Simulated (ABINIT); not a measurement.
# TaSeS in ABINIT: the effect of potentials

The system is TaSeS.

```xyz
3
Lattice="3.4333 0.0000 0.0000 -1.7167 2.9733 0.0000 0.0000 0.0000 6.3999" Properties=species:S:1:pos:R:3 pbc="T T T"
Ta    0.0000    0.0000    0.0678
Se    1.7167    0.9911    4.7610
S     0.0000    1.9822    1.5712
```

The cell comes from a database or a generator and needn't be the stable form of this composition.

Alike in all runs:

```yaml
Program: ABINIT 10.8.3 (patched build)
Task: single point
Functional: PBEsol
k_mesh: 7 × 7 × 3
Occupations: fermi-dirac, width 0.05 eV
Spin: no spin polarisation
```

| potentials | cutoff | pressure (GPa) | largest force (eV/Å) |
| --- | --- | --- | --- |
| PseudoDojo NC SR PBEsol v0.4.1 standard | 1170 eV | -4.5 | 0.39 |
| PseudoDojo NC SR PBEsol v0.4 stringent | 1796 eV | ? | ? |
| JTH PAW PBE v2.0 | 544 eV | -4.5 | 0.39 |

**Question.** What does the run with potentials PseudoDojo NC SR PBEsol v0.4 stringent give?

**Answer.** Pressure -4.6 GPa; largest force 0.41 eV/Å.

Caveats: this functional lacks dispersion, which binds the layers, so the pressure and a relaxed spacing across them are unreliable; the PAW data sets were made with another functional, which shifts forces and pressure a little (some runs).

The runs don't all hold the same shells in valence.

Cost: 3 timed runs behind this (PBEsol single point; inputs of 3 atoms) took 27 s to 9.3 min of wall time each, on one thread of Intel Xeon 6975P-C (Granite Rapids). Launch command: `abinit run.abi > log 2>&1`. The hosts were shared, so the times are rough.
